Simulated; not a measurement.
Calculated quadrupolar parameters for ZnCu2SnS4

The cell is a refined structure from the COD, taken as it stands.

Space group I-4 (No. 82); a = 5.4342, c = 10.8496 Å.

```csv
site,Wyckoff,site symmetry,x,y,z
Zn,2d,-4..,0.5000,0.0000,0.2500
Cu2,2a,-4..,0.0000,0.0000,0.0000
Cu3,2c,-4..,0.0000,0.5000,0.2500
Sn,2b,-4..,0.0000,0.0000,0.5000
S,8g,1,0.7562,0.2434,0.1282
```

One atom of each set is listed; the run and its k-mesh use a cell of 8 atoms with edges of 6.65, 6.65, 6.65 Å.

Method: Kohn–Sham DFT, PBE, plane waves and PAW, scalar-relativistic, 420 eV cutoff, Γ-centred 7×7×7 k-points, Fermi–Dirac smearing 0.02 eV.

C_Q = eQV_zz/h, which is 24.18 MHz for Q = 1 b and V_zz = 10²¹ V/m²; η = (V_xx − V_yy)/V_zz.

⁶⁷Zn: I = 5/2, Q = 122.0 mb; 65Cu: I = 3/2, Q = -204.0 mb; 33S: I = 3/2, Q = -69.40 mb. Quadrupole moments are those of Pyykkö's year-2017 table.

```
site  atoms                                     first shell  V_zz (10²¹ V/m²)     η  C_Q (MHz)
  Zn      1                                   4 S at 2.33 Å             -0.43  0.00      -1.28
 Cu2      1                                   4 S at 2.33 Å              1.57  0.00      -7.76
 Cu3      1                                   4 S at 2.33 Å             -0.49  0.00       2.41
  Sn      1                                   4 S at 2.41 Å             -0.82  0.00          –
   S      4  1 Zn at 2.33 Å, 2 Cu at 2.33 Å, 1 Sn at 2.41 Å             10.20  0.31      -17.1
```

An axis of threefold or higher order runs through Zn, Cu2, Cu3 and Sn, so V_zz lies along it and η is zero.

Sn has no stable isotope with a ground-state quadrupole moment in the table, so no C_Q is given.

The largest force is 0.6 eV/Å, so the atoms aren't at the calculated equilibrium and relaxing them would move these values. Without spin–orbit coupling (the program notes it for Sn) the gradients can shift by some per cent, and by up to a factor of two, as the program warns. With a gap of 0.3 eV on this mesh, small gradients can still move by 0.1 × 10²¹ V/m² or more as the k-mesh gets denser.

The run behind this (8 atoms in its input) took 88 s (wall time) on one thread of Arm Neoverse V1, with a peak memory of 0.62 GiB. The command was `dft run input.yaml --threads 1 --pin off --max-ram 3072MiB --backend cpu --events-out ev --progress --plain --runs-dir out`. The host was shared with other jobs. The program was a development build.
